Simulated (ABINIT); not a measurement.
InTe, 2 atoms in the cell. Symmetry: Fm-3m, No. 225, cubic system. The conventional cell has a = 6.160 Å, b = 6.160 Å, c = 6.160 Å, α = 90.00°, β = 90.00°, γ = 90.00°. Te (site symmetry m-3m) has 6 In at 3.08 Å as nearest neighbours. In (site symmetry m-3m) is surrounded by 6 Te at 3.08 Å. 

```yaml
Program: ABINIT 10.8.3 (patched build)
Task: band structure
Functional: PBE
Potentials_or_basis: JTH PAW PBE v2.0 sp
Cutoff: 408 eV
k_mesh: 8 × 8 × 8
Occupations: fermi-dirac, width 0.05 eV
Spin: no spin polarisation
Fine-grid_cutoff: 816.342 eV
Exchange_and_correlation_inside_the_PAW_spheres: full angular mesh (pawxcdev 0, this build's default; the released program takes 1)
```

Potentials or basis: JTH PAW PBE v2.0 sp.

Run with:

```sh
$ abinit run.abi > log 2>&1
```

Hardware: 1 thread of Arm Neoverse V1, on a shared host.

**Question.** Estimate the wall time of this run.

**Answer.** Wall time 42 s on 1 thread of Arm Neoverse V1 (shared host), peak memory 0.14 GiB. Counts: scf iterations 9, mpi ranks 1, k points 29, bands 9, plane waves 1108.
